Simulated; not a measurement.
Runs of the program on Na3Cl. The structure is tetragonal, space group P4/mmm (No. 123). The conventional cell has a = 3.486 Å, b = 3.486 Å, c = 9.487 Å, α = 90.00°, β = 90.00°, γ = 90.00°. Cl (site symmetry 4/mmm) is surrounded by 8 Na at 2.97 Å. Around Na (site symmetry 4mm) lie 4 Cl at 2.97 Å and 1 Na at 3.31 Å. Na (site symmetry 4/mmm) has 12 Na at 3.49 to 3.95 Å as nearest neighbours. The cell comes from a database or a generator and needn't be the stable form of this composition.

```csv
task,level,cutoff (eV),basis error allowed,pressure (GPa),largest force (eV/Å)
band structure,LDA,135,0.002 eV/atom,(a),0.01
band structure,PBEsol,135,0.002 eV/atom,0.1,0.07
single point,PBEsol,147,0.001 eV/atom,0.1,0.07
band structure,r2SCAN,135,0.002 eV/atom,0.3,0.03
```

Alike in all rows: potentials or basis all-electron LAPW, scalar-relativistic; no spin polarisation; cell as given; k mesh 8 × 8 × 3; smearing fermi-dirac 0.05 eV.

**Question.** Estimate the missing entries.

**Answer.** (a) -1.0.

Not every run made on this cell is shown here.

Cost: 4 timed runs behind this (inputs of 4 atoms) needed 5.5 to 16 s of wall time each, on 2 threads of Arm Neoverse V2 or Intel Xeon at 2.5 GHz (Skylake/Cascade Lake). The hosts were shared with other jobs. The program was a development build.
